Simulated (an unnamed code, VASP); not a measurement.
# Cross-check of CuIr2S4 (Cuproiridsite) between VASP and the unnamed code, part 2 of 2

Wanted: the spread between two codes on one cell, functional and k mesh. Of the first pair: The cell is taken from a series of runs on this material, whose earlier steps may have relaxed, scaled, displaced or heated it; both programs get it as it stands.

VASP 6.6.1 and the unnamed code.

So far: Starting point; VASP: relaxation of cell and atoms, BLYP with D3(BJ).

## 3. The unnamed code: relaxation of cell and atoms, BLYP with D3(BJ)

Level of this step: the unnamed code beside VASP: Kohn-Sham DFT, plane waves, BLYP with D3(BJ) (unnamed code).

The unnamed code runs on its default PAW (the set named soft_2) files.

The same cell, functional (in two slightly different forms), mesh and smearing now go to the unnamed code, which takes its cutoff from its data sets.

Contents of input.yaml:

```yaml
crystal:
  lattice:
    - [0.0, 4.9237, 4.9237]
    - [4.9237, 0.0, 4.9237]
    - [4.9237, 4.9237, 0.0]
  atoms:
    - { symbol: Cu, position: [0.0, 0.0, 0.0] }
    - { symbol: Cu, position: [0.25, 0.25, 0.25] }
    - { symbol: Ir, position: [0.625, 0.625, 0.625] }
    - { symbol: Ir, position: [0.125, 0.625, 0.625] }
    - { symbol: Ir, position: [0.625, 0.625, 0.125] }
    - { symbol: Ir, position: [0.625, 0.125, 0.625] }
    - { symbol: S, position: [0.385, 0.385, 0.385] }
    - { symbol: S, position: [0.405, 0.865, 0.865] }
    - { symbol: S, position: [0.385, 0.385, 0.845] }
    - { symbol: S, position: [0.865, 0.405, 0.865] }
    - { symbol: S, position: [0.845, 0.385, 0.385] }
    - { symbol: S, position: [0.865, 0.865, 0.865] }
    - { symbol: S, position: [0.385, 0.845, 0.385] }
    - { symbol: S, position: [0.865, 0.865, 0.405] }
kpoints:
  mp_grid: { grid: [6, 6, 6] }
hamiltonian:
  xc: blyp
  dispersion: d3bj
scf:
  occupations: { method: gaussian, width: 0.1 }
output:
  forces: true
  stress: true
  eigenvalues: true
relax:
  adjacent_minimum: "off"
  f_tol: 0.005
  max_steps: 60
  cell: { stress_tol: 0.03 }
```

Command:

```bash
> dft run input.yaml --threads 8 --pin off --max-ram 16384MiB --backend cpu --events-out ev --progress --plain --runs-dir out
```

Numbers of over 12 decimals in the logs are rounded to 6 here.

The log of the run:

```text
Engine: dft, aarch64-unknown-linux-gnu
Pseudopotentials: kind: paw
Pseudopotential: Cu, paw, valence charge 19, recommended cutoff 420 eV (normal), Cu.paw
Pseudopotential: Ir, paw, valence charge 17, recommended cutoff 420 eV (normal), Ir.paw
Pseudopotential: S, paw, valence charge 6, recommended cutoff 420 eV (normal), S.paw
Functional definition: BLYP
  parameter beta = 0.0042
  parameter a = 0.04918
  parameter b = 0.132
  parameter c = 0.2533
  parameter d = 0.349
  exchange = b88_x(beta = beta)
  correlation = lyp_c(a = a, b = b, c = c, d = d)
Crystal: 14 atoms, lattice volume = 238.729 Å³
Basis set: ecut = 420 eV, 4645 PW (Γ), exchange–correlation on 96×96×96 points (8 copies of the dense FFT grid, shifted against one another)
Bands: 93, of which v1, the nominal top of the filled ones, is band 77 counted from 1 (76 counted from 0)
Symmetry: 48 space group operations
Space group: Fd-3m (ITA 227), of the structure as read, at distance tolerance 6.2e-5 Å
k-points: 16 of 216
Non-local potential: Cu, projectors of the file, l = 0: 3, l = 1: 2, l = 2: 3, l = 3: 1
Non-local potential: Ir, projectors of the file, l = 0: 3, l = 1: 2, l = 2: 2, l = 3: 1
Non-local potential: S, projectors of the file, l = 0: 2, l = 1: 2, l = 2: 2
PAW form: soft (Blöchl's): semilocal exchange-correlation on the pseudo side does not see the compensation charge
PAW frozen core: Cu, regenerated for the run's functional, and the local potential with it (the file was generated under x = pbe(κ = 0.804, μ = 0.219515), c = pbe(β = 0.066725))
PAW frozen core: Ir, regenerated for the run's functional, and the local potential with it (the file was generated under x = pbe(κ = 0.804, μ = 0.219515), c = pbe(β = 0.066725))
PAW frozen core: S, regenerated for the run's functional, and the local potential with it (the file was generated under x = pbe(κ = 0.804, μ = 0.219515), c = pbe(β = 0.066725))
PAW one-centre angular grid: Cu, 590 points (default); XC on 64 Gauss nodes
PAW one-centre angular grid: Ir, 590 points (default); XC on 64 Gauss nodes
PAW one-centre angular grid: S, 110 points (default); XC on 64 Gauss nodes
Initial density: superposition of atomic densities (neutral atoms: chi_scale 0, normalization atom), corrected by the library's trained network
Initial wavefunctions: pseudopotential atomic-orbital guess
Functional: x = b88, c = lyp
SCF iter   1: F=—  HF=-68382.441082 eV  |F-HF|=—  |Δ(HF+E_count)|=         —  Δρ=1.01e-2  dr2=2.34e-1  ethr=1.77e-3  ⟨swp⟩=5.4  Hψ=5464  notcnv=0  defer=29
preconditioner: auto → LDOS  [metal: Δε(μ)=0.083 eV  Ē_g=8.686 eV  σ=0.100 eV  W_gap=0.43  n_scr=58 (ndim 8)  ℏωp=24.7 eV  f_vac=0.030  D(μ)=9.51/eV (n_scr^D=64)  β→1.0]
SCF iter   2: F=—  HF=-68382.380306 eV  |F-HF|=—  |Δ(HF+E_count)|=   6.08e-2  Δρ=5.70e-3  dr2=6.09e-2  ethr=1.52e-4  ⟨swp⟩=2.0  Hψ=2723  notcnv=0  defer=115
SCF iter   3: F=—  HF=-68382.364134 eV  |F-HF|=—  |Δ(HF+E_count)|=   1.62e-2  Δρ=4.00e-3  dr2=2.42e-2  ethr=3.95e-5  ⟨swp⟩=2.0  Hψ=2709  notcnv=0  defer=115
SCF iter   4: F=—  HF=-68382.360170 eV  |F-HF|=—  |Δ(HF+E_count)|=   3.96e-3  Δρ=1.53e-3  dr2=4.45e-3  ethr=1.57e-5  ⟨swp⟩=2.0  Hψ=1611  notcnv=0  defer=115
SCF iter   5: F=—  HF=-68382.359776 eV  |F-HF|=—  |Δ(HF+E_count)|=   3.94e-4  Δρ=7.82e-4  dr2=1.05e-3  ethr=2.89e-6  ⟨swp⟩=1.6  Hψ=1411  notcnv=0  defer=115
SCF iter   6: F=—  HF=-68382.359648 eV  |F-HF|=—  |Δ(HF+E_count)|=   1.28e-4  Δρ=2.21e-4  dr2=1.00e-4  ethr=6.84e-7  ⟨swp⟩=2.0  Hψ=1616  notcnv=0  defer=115
SCF iter   7: F=—  HF=-68382.359650 eV  |F-HF|=—  |Δ(HF+E_count)|=   1.95e-6  Δρ=7.14e-5  dr2=8.34e-6  ethr=6.52e-8  ⟨swp⟩=2.0  Hψ=1517  notcnv=0  defer=115
SCF iter   8: F=—  HF=-68382.359304 eV  |F-HF|=—  |Δ(HF+E_count)|=   3.47e-4  Δρ=1.67e-5  dr2=5.54e-7  ethr=5.42e-9  ⟨swp⟩=2.1  Hψ=1794  notcnv=0  defer=115
SCF iter   9: F=-68382.359304 eV  HF=-68382.359304 eV  |F-HF|=1.89e-8  |Δ(HF+E_count)|=   2.79e-8  Δρ=2.30e-6  dr2=2.28e-8  ethr=6.49e-11  ⟨swp⟩=10.9  Hψ=6489  notcnv=0
SCF 1 converged in 9 iterations: F = -68382.359304 eV  dr2 = 2.28e-8
  greatest PAW one-centre occupation: 1.000 electrons in one spin orbital (limit 2), on the Cu atom at site 1 (counted from 0), in its partial waves of l = 0
relax step   1: F+E_penalty+E_count = -68382.35930363 eV  Δ(F+E_penalty+E_count) = +0.000e0 eV  max|allowed force component| = 2.850e-1 eV/Å  Δτ_max = 0.0000 Å  P = +1.807 GPa  Ω = 238.729 Å³  (9 SCF iters, dr2 threshold 1.00e-7 eV, accepted)
Crystal: 14 atoms, lattice volume = 241.031 Å³
Basis set: ecut = 420 eV, 4693 PW (Γ), exchange–correlation on 96×96×96 points (8 copies of the dense FFT grid, shifted against one another)
Initial density: handed on by an earlier stage of this run
Initial wavefunctions: those handed on with the density
iter 1 solved again at ethr=6.11e-6 eV; its pass at ethr=3.10e-3 eV (dr2=9.41e-3 eV) is discarded
[...]
SCF iter   2: F=—  HF=-68382.408941 eV  |F-HF|=—  |Δ(HF+E_count)|=   3.34e-4  Δρ=2.47e-6  dr2=8.43e-9  ethr=2.63e-11  ⟨swp⟩=3.0  Hψ=2947  notcnv=0
SCF iter   3: F=—  HF=-68382.408941 eV  |F-HF|=—  |Δ(HF+E_count)|=  2.33e-10  Δρ=2.55e-6  dr2=8.73e-9  ethr=5.47e-12  ⟨swp⟩=2.0  Hψ=2725  notcnv=0
SCF iter   4: F=—  HF=-68382.408941 eV  |F-HF|=—  |Δ(HF+E_count)|=  8.44e-10  Δρ=1.53e-6  dr2=3.58e-9  ethr=5.47e-12  ⟨swp⟩=1.8  Hψ=1512  notcnv=0
SCF iter   5: F=—  HF=-68382.408941 eV  |F-HF|=—  |Δ(HF+E_count)|=  3.93e-10  Δρ=8.45e-7  dr2=1.16e-9  ethr=2.32e-12  ⟨swp⟩=1.7  Hψ=1504  notcnv=0
SCF iter   6: F=—  HF=-68382.408941 eV  |F-HF|=—  |Δ(HF+E_count)|=  1.02e-10  Δρ=2.30e-7  dr2=1.22e-10  ethr=1.00e-12  ⟨swp⟩=2.0  Hψ=1613  notcnv=0
SCF iter   7: F=-68382.408941 eV  HF=-68382.408941 eV  |F-HF|=4.37e-11  |Δ(HF+E_count)|=    0.00e0  Δρ=7.28e-8  dr2=1.39e-11  ethr=1.00e-12  ⟨swp⟩=5.4  Hψ=4823  notcnv=0
SCF 5 converged in 7 iterations: F = -68382.408941 eV  dr2 = 1.39e-11
relax step   5: F+E_penalty+E_count = -68382.40894053 eV  Δ(F+E_penalty+E_count) = -1.764e-4 eV  max|allowed force component| = 1.113e-4 eV/Å  Δτ_max = 0.0000 Å  P = +0.002 GPa  Ω = 239.676 Å³  stress off target by 1.94e-3 GPa  SCF on the basis re-selected at this cell (its energy is not comparable with the rows above)  (7 SCF iters)
basis re-selected at this cell: Δ(F+E_penalty+E_count) = -1.764e-4 eV, ΔP = -0.000 GPa vs the last step (what re-selecting the basis moved, of the pressure what is left beyond the Pulay correction that the steps carried, after the strain that the cell walked since its last selection, with what the two solves' SCF thresholds leave and, on support functions, any second-order correction that the steps lacked; it is no m [...]
SCF converged after 7 iterations
Free energy (F): -68382.408941 eV
Harris-Foulkes:  -68382.408941 eV  (|F-HF|=4.37e-11)
Internal energy: -68382.361187 eV  (E = F + TS)
E sigma→0 (E₀):  -68382.385064 eV
Entropy (-TS):   -0.047753 eV (-3.411 meV/atom)
Fermi energy:    12.040851 eV
--- Per-component energies (eV) ---
  E_band       = -1846.302445
  E_kinetic    = 3972.991433
  E_local      = -19630.340943  (includes V_loc(G=0)·N_el)
  E_nonlocal   = 1296.139494
  E_hartree    = 8242.899737
  E_xc         = -2006.076888
  E_vxc        = -2094.030999  (∫ρ·V_xc dr)
  E_paw        = -45212.886674  (= ΣΔE_a)
  E_vpaw       = -1876.861860  (= ΣTr[D̂ρ^β])
  E_aug_tail   = 0.000632  (compensation charges beyond the density's cutoff)
  E_ewald      = -15032.584407
  E_disp       = -13.247343  (pairwise vdW)
  E_core_change = 0.743772  (= ΣΔE_core)
  E_smearing   = -0.047753  (= −TS)
  E_closure    = 0.000000  (closes the sum)
  Σ components = -68382.408941   (vs F -68382.408941, Δ=0.00e0)
--- Forces (eV/Å), atoms counted from 1 ---
  atom   1  Cu     0.00000000    -0.00000000    -0.00000000
  atom   2  Cu    -0.00000000     0.00000000     0.00000000
  atom   3  Ir     0.00000000     0.00000000     0.00000000
  atom   4  Ir     0.00000000     0.00000000     0.00000000
  atom   5  Ir     0.00000000    -0.00000000     0.00000000
  atom   6  Ir     0.00000000     0.00000000    -0.00000000
  atom   7  S      0.00011126     0.00011126     0.00011126
  atom   8  S     -0.00011126     0.00011126     0.00011126
  atom   9  S     -0.00011126    -0.00011126     0.00011126
  atom  10  S      0.00011126    -0.00011126     0.00011126
  atom  11  S      0.00011126    -0.00011126    -0.00011126
  atom  12  S     -0.00011126    -0.00011126    -0.00011126
  atom  13  S     -0.00011126     0.00011126    -0.00011126
  atom  14  S      0.00011126     0.00011126    -0.00011126
  max |Σ_I F_I| component: 6.34e-18 eV/Å
--- Stress (GPa, compression-positive) ---
        0.001942      -0.000000      -0.000000
       -0.000000       0.001942       0.000000
       -0.000000       0.000000       0.001942
  P = ⅓ Tr σ = 0.0019 GPa (0.019 kbar)
--- Band table (eV; the first three rows and the last of 16) ---
  k-point 0: bands = [... 73 lower, 11.0950, 11.0950, 11.7241, 11.7241, 11.7241, 15.0621, 15.0621, 15.0621, ... 12 higher]
  k-point 1: bands = [... 73 lower, 11.1126, 11.2070, 11.6575, 11.7638, 11.7638, 14.7938, 14.7938, 14.8723, ... 12 higher]
  k-point 2: bands = [... 73 lower, 11.3147, 11.3147, 11.6229, 11.7933, 11.7933, 14.3781, 14.3781, 14.5165, ... 12 higher]
  k-point 15: bands = [... 73 lower, 11.5717, 11.9759, 11.9759, 12.2543, 12.2543, 13.5296, 13.5296, 13.7703, ... 12 higher]
--- Relaxed structure (4 steps of the walk, 4 accepted, 1 SCFs on fresh bases) ---
  F+E_penalty+E_count = -68382.40894053 eV   max|allowed force component| = 1.113e-4 eV/Å   (the final SCF, on the basis selected at the relaxed cell)
  cell:  # Å, volume = 239.6756 Å³
    - [0, 4.930201, 4.930201]
    - [4.930201, 0, 4.930201]
    - [4.930201, 4.930201, 0]
  atoms:
    - { symbol: Cu, position: [1.690826781575294e-19, 1.3447971146482536e-19, 0] }
    - { symbol: Cu, position: [0.25, 0.25, 0.25] }
    - { symbol: Ir, position: [0.625, 0.625, 0.625] }
    - { symbol: Ir, position: [0.125000, 0.625, 0.625] }
    - { symbol: Ir, position: [0.625, 0.625, 0.125000] }
    - { symbol: Ir, position: [0.625, 0.125000, 0.625] }
    - { symbol: S, position: [0.383677, 0.383677, 0.383677] }
    - { symbol: S, position: [0.401030, 0.866323, 0.866323] }
    - { symbol: S, position: [0.383677, 0.383677, 0.848970] }
    - { symbol: S, position: [0.866323, 0.401030, 0.866323] }
    - { symbol: S, position: [0.848970, 0.383677, 0.383677] }
    - { symbol: S, position: [0.866323, 0.866323, 0.866323] }
    - { symbol: S, position: [0.383677, 0.848970, 0.383677] }
    - { symbol: S, position: [0.866323, 0.866323, 0.401030] }
```

Run time: 18 s. Hardware: 8 threads of Arm Neoverse V2, shared host; peak memory 1.4 GiB.

Reading the cycles: dr2 is the Hartree energy of the density residual (eV), the measure of convergence; HF is the Harris–Foulkes estimate of the energy, which meets the free energy F at convergence.

## 4. Side by side

Known differences besides the potentials themselves: the data sets hold 154 valence electrons in the unnamed code (on its default PAW (the set named soft_2) files) and 106 in VASP; the cutoff is 420 eV in the unnamed code and 600 eV in VASP; the unnamed code makes its cores anew for this functional, VASP keeps those of its PBE data sets; VASP's log shows a relativistic correction to its local exchange, the unnamed code's none; the unnamed code adds a Pulay correction to the stress that steers its cell, VASP none. Total energies have different zeros and are not compared.

Compared:

| quantity | unnamed code | VASP | difference |
| --- | --- | --- | --- |
| volume (Å³) | 239.68 | 241.01 | -0.55 % |
| edge a after relaxation, in the typed setting (Å) | 6.972 | 6.985 | -0.18 % |

## 5. VASP: relaxation of cell and atoms, BLYP

The relaxed volume is the usual yardstick between codes: in a stiff, nearly cubic crystal its relative difference is about their pressure difference at one cell divided by the bulk modulus.

Contents of INCAR:

```
SYSTEM = CuIr2S4
PREC = Accurate
ENCUT = 600
EDIFF = 1E-07
NELM = 120
ISMEAR = 0
SIGMA = 0.1
LREAL = .FALSE.
ALGO = Normal
GGA = B5
ALDAX = 1
AGGAX = 1
AGGAC = 1
ALDAC = 0
NBANDS = 67
LASPH = .TRUE.
LORBIT = 11
LWAVE = .FALSE.
LCHARG = .FALSE.
ISIF = 3
IBRION = 2
NSW = 80
EDIFFG = -0.005
GGA_COMPAT = .FALSE.
NELMIN = 4
KPAR = 4
```

Contents of POSCAR:

```
CuIr2S4
1.0
    0.0000000000      5.0740072362      5.0740072362
    5.0740072362      0.0000000000      5.0740072362
    5.0740072362      5.0740072362      0.0000000000
Cu Ir S
2 4 8
Direct
    0.0000000000      0.0000000000      0.0000000000
    0.2500000000      0.2500000000      0.2500000000
    0.6250000000      0.6250000000      0.6250000000
    0.1250000000      0.6250000000      0.6250000000
    0.6250000000      0.6250000000      0.1250000000
    0.6250000000      0.1250000000      0.6250000000
    0.3862188349      0.3862188349      0.3862188349
    0.4086565048      0.8637811651      0.8637811651
    0.3862188349      0.3862188349      0.8413434952
    0.8637811651      0.4086565048      0.8637811651
    0.8413434952      0.3862188349      0.3862188349
    0.8637811651      0.8637811651      0.8637811651
    0.3862188349      0.8413434952      0.3862188349
    0.8637811651      0.8637811651      0.4086565048
```

Contents of KPOINTS:

```
Automatic mesh
0
Gamma
6 6 6
0 0 0
```

PAW data sets: Cu, Ir and S (PBE family, release 64).

Command:

```bash
> mpirun -np 4 vasp_std
```

The log of the run:

```text
[banner, memory and clock lines left out]
running    4 mpi-ranks, on    1 nodes
[...]
[... a notice as in an earlier step ...]

 LDA part: xc-table for (Slater(with rela. corr.)+VWN5), standard interpolation
 POSCAR, INCAR and KPOINTS ok, starting setup
[...]
entering main loop
       N       E                     dE             d eps       ncg     rms          rms(c)
DAV:   1     0.126417964321E+04    0.12642E+04   -0.47648E+04  2144   0.182E+03
DAV:   2     0.132139474887E+03   -0.11320E+04   -0.10835E+04  2152   0.476E+02
DAV:   3    -0.588775102265E+02   -0.19102E+03   -0.17792E+03  2855   0.198E+02
DAV:   4    -0.756510710215E+02   -0.16774E+02   -0.16344E+02  3352   0.639E+01
[...]
DAV:  30    -0.705335437092E+02    0.90010E-06   -0.68379E-07  2445   0.150E-02    0.214E-02
DAV:  31    -0.705335428465E+02    0.86272E-06   -0.24548E-06  3231   0.188E-02    0.201E-02
DAV:  32    -0.705335427738E+02    0.72708E-07   -0.42497E-07  2042   0.330E-03
   1 F= -.70533543E+02 E0= -.70507037E+02  d E =-.705335E+02
[...]
DAV:   8    -0.705335116887E+02    0.85241E-07   -0.72697E-07  2563   0.624E-03
   2 F= -.70533512E+02 E0= -.70507039E+02  d E =0.310851E-04
 trial-energy change:    0.000031  1 .order    0.000014   -0.000056    0.000084
 step:   0.2589(harm=  0.4026)  dis= 0.00002  next Energy=   -70.533550 (dE=-0.699E-05)
[...]
N       E                     dE             d eps       ncg     rms          rms(c)
DAV:   1    -0.705338220666E+02   -0.31029E-03   -0.59699E-03  2824   0.805E-01    0.140E-01
DAV:   2    -0.705337644335E+02    0.57633E-04   -0.25023E-03  2940   0.108E+00    0.107E-01
DAV:   3    -0.705335837394E+02    0.18069E-03   -0.10792E-03  2858   0.843E-01    0.559E-02
DAV:   4    -0.705335536920E+02    0.30047E-04   -0.83976E-05  3386   0.145E-01    0.253E-02
DAV:   5    -0.705335487428E+02    0.49492E-05   -0.17343E-05  3250   0.344E-02    0.124E-02
DAV:   6    -0.705335474149E+02    0.13280E-05   -0.18408E-06  3205   0.188E-02    0.715E-03
DAV:   7    -0.705335462743E+02    0.11406E-05   -0.45500E-07  2087   0.122E-02    0.200E-03
DAV:   8    -0.705335462769E+02   -0.25984E-08   -0.46305E-07  1692   0.473E-03
   3 F= -.70533546E+02 E0= -.70507049E+02  d E =-.350306E-05
[...]
reached required accuracy - stopping structural energy minimisation
```

From OUTCAR (step 5):

```text
  Total        0.0036618      0.0036618      0.0036618     -0.0000000     -0.0000000     -0.0000000
  in kB        0.0224598      0.0224598      0.0224598     -0.0000000     -0.0000000     -0.0000000
  external PRESSURE =       0.0224598 kB  Pullay stress =       0.0000000 kB

 POSITION                                       TOTAL-FORCE (eV/Angst)
 -----------------------------------------------------------------------------------
      0.00000      0.00000      0.00000         0.000000      0.000000     -0.000000
      2.53684      2.53684      2.53684         0.000000      0.000000     -0.000000
      6.34210      6.34210      6.34210         0.000000      0.000000     -0.000000
      6.34210      3.80526      3.80526         0.000000      0.000000     -0.000000
      3.80526      3.80526      6.34210         0.000000      0.000000     -0.000000
      3.80526      6.34210      3.80526         0.000000      0.000000     -0.000000
      3.91913      3.91913      3.91913         0.000614      0.000614      0.000614
      8.76508      6.45597      6.45597        -0.000614      0.000614      0.000614
      6.22824      6.22824      3.91913        -0.000614     -0.000614      0.000614
      6.45597      8.76508      6.45597         0.000614     -0.000614      0.000614
      3.91913      6.22824      6.22824         0.000614     -0.000614     -0.000614
      8.76508      8.76508      8.76508        -0.000614     -0.000614     -0.000614
      6.22824      3.91913      6.22824        -0.000614      0.000614     -0.000614
      6.45597      6.45597      8.76508         0.000614      0.000614     -0.000614
 -----------------------------------------------------------------------------------
    total drift:                                0.000000     -0.000000     -0.000000

  FREE ENERGIE OF THE ION-ELECTRON SYSTEM (eV)
  ---------------------------------------------------
  free  energy   TOTEN  =       -70.5335462769 eV

  energy  without entropy=      -70.4805525234  energy(sigma->0) =      -70.50704940

[... 2 parts as in an earlier step ...]

[... 2 further parts left out ...]
[key lines of the parts left out:]
E-fermi :   5.5927
```

## 6. The unnamed code: relaxation of cell and atoms, BLYP

Its own start cell and the same functional (in two slightly different forms), mesh and smearing now go to the unnamed code, which takes its cutoff from its data sets.

The two relaxations start from unlike cells of this crystal, so only their ends are compared.

input.yaml, as its differences from that of step 3:

```diff
@@ -24,3 +24,2 @@
   xc: blyp
-  dispersion: d3bj
 scf:
```

Command:

```bash
> dft run input.yaml --threads 8 --pin off --max-ram 16384MiB --backend cpu --events-out ev --progress --plain --runs-dir out
```

The log of the run:

```text
[...]
Crystal: 14 atoms, lattice volume = 238.729 Å³
Basis set: ecut = 420 eV, 4645 PW (Γ), exchange–correlation on 96×96×96 points (8 copies of the dense FFT grid, shifted against one another)
Bands: 93, of which v1, the nominal top of the filled ones, is band 77 counted from 1 (76 counted from 0)
Symmetry: 48 space group operations
[...]
k-points: 16 of 216
[...]
- { symbol: S, position: [0.386236, 0.386236, 0.386236] }
    - { symbol: S, position: [0.408709, 0.863764, 0.863764] }
    - { symbol: S, position: [0.386236, 0.386236, 0.841291] }
    - { symbol: S, position: [0.863764, 0.408709, 0.863764] }
    - { symbol: S, position: [0.841291, 0.386236, 0.386236] }
    - { symbol: S, position: [0.863764, 0.863764, 0.863764] }
    - { symbol: S, position: [0.386236, 0.841291, 0.386236] }
    - { symbol: S, position: [0.863764, 0.863764, 0.408709] }
[key lines of the parts left out:]
SCF converged after 6 iterations
Free energy (F): -68369.706350 eV
Fermi energy:    10.586687 eV
P = ⅓ Tr σ = -0.0115 GPa (-0.115 kbar)
```

Run time: 28 s. Hardware: 8 threads of Arm Neoverse V2, shared host; peak memory 1.4 GiB.

## 7. Differences

What differs besides the data sets and the points named for the pairs above, as far as they apply: the data sets hold 154 valence electrons in the unnamed code (on its default PAW (the set named soft_2) files) and 106 in VASP. Total energies have different zeros and are not compared.

The two programs side by side:

| quantity | unnamed code | VASP | difference |
| --- | --- | --- | --- |
| volume (Å³) | 259.94 | 261.22 | -0.49 % |
| edge a after relaxation, in the typed setting (Å) | 7.164 | 7.175 | -0.16 % |

## 8. Outcome

* difference in volume (relaxation of cell and atoms, BLYP with D3(BJ)): -0.55 %
* difference in volume (relaxation of cell and atoms, BLYP): -0.49 %

The difference in volume is -0.55 % (relaxation of cell and atoms, BLYP with D3(BJ)), within the 1.2 % picked in this series as the mark of a large difference, as far as the stopping tolerances let one tell. The data sets hold unlike numbers of valence electrons (154 in the unnamed code and 106 in VASP), so part of the differences may come from the potentials. Such differences can come from data sets, numerical settings and the points named under the comparisons, not from the functional's error against experiment.

[Lines on the potential files, build, host, timing and source positions are cut from VASP's logs without a mark.]

[Logs are printed without paths, hosts, clocks, repeated set-up lines and the standing remarks that a program may print on its own settings, such as how far it seeks lower states.]

[Hosts, paths, dates, database ids (printed as entryN), source tags and the programs' standing remarks are cut or masked in the printed files.]

[VASP runs that did not converge can be left out without a line of their own.]
